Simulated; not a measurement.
A first try at an equation of state with a fit of Co, space group Fd-3m, using the program's Python interface.

`co.py`:
```python
"""Energy against volume for Co, with a fit."""

import dft as az
import numpy as np
from scipy.optimize import curve_fit

VECTORS = np.array([
    [0.0, 3.217372, 3.217372],
    [3.217372, 0.0, 3.217372],
    [3.217372, 3.217372, 0.0],
])
SITES = [
    ("Co", (0.25, 0.25, 0.25), 1.8),
    ("Co", (0.0, 0.0, 0.0), 1.8),
    ("Co", (0.625, 0.625, 0.125), 1.8),
    ("Co", (0.625, 0.125, 0.625), 1.8),
    ("Co", (0.125, 0.625, 0.625), 1.8),
    ("Co", (0.625, 0.625, 0.625), 1.8),
]


def crystal_on(cell):
    crystal = az.Crystal(lattice=az.Lattice.of(cell))
    for symbol, position, moment in SITES:
        crystal = crystal.atom(symbol, position, moment=moment or None)
    return crystal

def vinet(v, e0, v0, b0, b1):
    eta = (v / v0) ** (1 / 3)
    return e0 + 2 * b0 * v0 / (b1 - 1) ** 2 * (2 - (5 + 3 * b1 * (eta - 1) - 3 * eta) * np.exp(-1.5 * (b1 - 1) * (eta - 1)))

# uniform scaling of the cell
volumes, energies, pressures = [], [], []
for scale in np.linspace(0.88, 1.12, 7):
    cell = VECTORS * scale
    setup = (
        crystal_on(cell).calculation().scf(max_iterations=80)
        .functional("lda")
        .basis(16 * az.Ha)
        .occupations("Fermi-Dirac", width=0.15)  # fractional filling near the Fermi level
        .spin("collinear")
        .scf(tolerance=1e-09)
        .kpoints(6, 6, 6)
        .stress()  # positive in compression
    )
    summary = setup.run(threads=1, backend="cpu").report
    volumes.append(abs(np.linalg.det(cell)) / len(SITES))
    energies.append(summary["free_energy_ev"] / len(SITES))
    pressures.append(np.trace(summary["stress_gpa"]) / 3)
    print(f"V = {volumes[-1]:8.4f} A^3/atom  F = {energies[-1]:.5f} eV/atom  P = {pressures[-1]:8.3f} GPa")

guess = (min(energies), volumes[int(np.argmin(energies))], 0.5, 4.5)
(e0, v0, b0, b1), _ = curve_fit(vinet, np.array(volumes), np.array(energies), p0=guess, maxfev=20000)
print(f"Vinet fit: V0 = {v0:.4f} A^3/atom, B0 = {160.21766 * b0:.1f} GPa, B1 = {b1:.2f}")
print("largest residual", round(1000 * float(np.abs(vinet(np.array(volumes), e0, v0, b0, b1) - energies).max()), 3), "meV/atom")
```

Output of `python co.py`:
```text
DeckWarning: output.stress: scf.convergence.dr2_threshold = 1e-9 eV is looser than the 6e-10 eV advised for a printed stress (1e-10 eV for each atom of the cell: 6). What an SCF threshold leaves in a [...]
V =   7.5654 A^3/atom  F = -5061.40751 eV/atom  P =  169.642 GPa
V =   8.6446 A^3/atom  F = -5062.20069 eV/atom  P =   74.861 GPa
V =   9.8219 A^3/atom  F = -5062.52374 eV/atom  P =   19.219 GPa
V =  11.1015 A^3/atom  F = -5062.54156 eV/atom  P =  -11.167 GPa
V =  12.4877 A^3/atom  F = -5062.36880 eV/atom  P =  -26.773 GPa
V =  13.9847 A^3/atom  F = -5062.07856 eV/atom  P =  -34.232 GPa
V =  15.5968 A^3/atom  F = -5061.71807 eV/atom  P =  -36.751 GPa
Vinet fit: V0 = 10.5288 A^3/atom, B0 = 241.6 GPa, B1 = 4.72
largest residual 3.412 meV/atom
```
(Warnings from the package without file and line, shortened.)

No error stopped it. What is wrong with the input all the same?

The fault: the volume factor multiplies the lattice vectors without its cube root. The cap on steps that the faulty run carried goes too. The correction:

```diff
--- before
+++ after
@@ -34,5 +34,5 @@
 for scale in np.linspace(0.88, 1.12, 7):
-    cell = VECTORS * scale
+    cell = VECTORS * scale ** (1 / 3)
     setup = (
-        crystal_on(cell).calculation().scf(max_iterations=80)
+        crystal_on(cell).calculation()
         .functional("lda")
```

The mended script runs so:

```console
$ python co.py
DeckWarning: output.stress: scf.convergence.dr2_threshold = 1e-9 eV is looser than the 6e-10 eV advised for a printed stress (1e-10 eV for each atom of the cell: 6). What an SCF threshold leaves in a [...]
V =   9.7693 A^3/atom  F = -5062.51715 eV/atom  P =   20.991 GPa
V =  10.2134 A^3/atom  F = -5062.55590 eV/atom  P =    7.539 GPa
V =  10.6575 A^3/atom  F = -5062.56163 eV/atom  P =   -2.973 GPa
V =  11.1015 A^3/atom  F = -5062.54156 eV/atom  P =  -11.167 GPa
V =  11.5456 A^3/atom  F = -5062.50142 eV/atom  P =  -17.531 GPa
V =  11.9896 A^3/atom  F = -5062.44568 eV/atom  P =  -22.486 GPa
V =  12.4337 A^3/atom  F = -5062.37776 eV/atom  P =  -26.364 GPa
Vinet fit: V0 = 10.5213 A^3/atom, B0 = 236.6 GPa, B1 = 4.78
largest residual 0.061 meV/atom
```
(Warnings from the package without file and line, shortened.)

Notes:
- Total energies depend on the potentials; only differences at equal settings carry meaning.
- Other magnetic orders than the one started from may lie lower.
- Shape and fractional positions are held along the curve, so the bulk modulus is an upper value where they are free to relax.
- The mesh is modest for a metal, so energies can be off by several to tens of meV an atom and pressures by half a GPa or more; differences at equal mesh fare better.
- The smearing is wide enough that free energy and stress hold a thermal part of the electrons.
- Pressure is positive in compression.
- At these settings the cell as given stands under about -11 GPa, so it isn't at this functional's equilibrium volume.
- This isn't the structure that Co takes at ambient conditions.
- Finished in 120 s on 1 thread of Intel(R) Xeon(R) Processor @ 2.30GHz, on a shared host, peak memory 0.69 GiB.
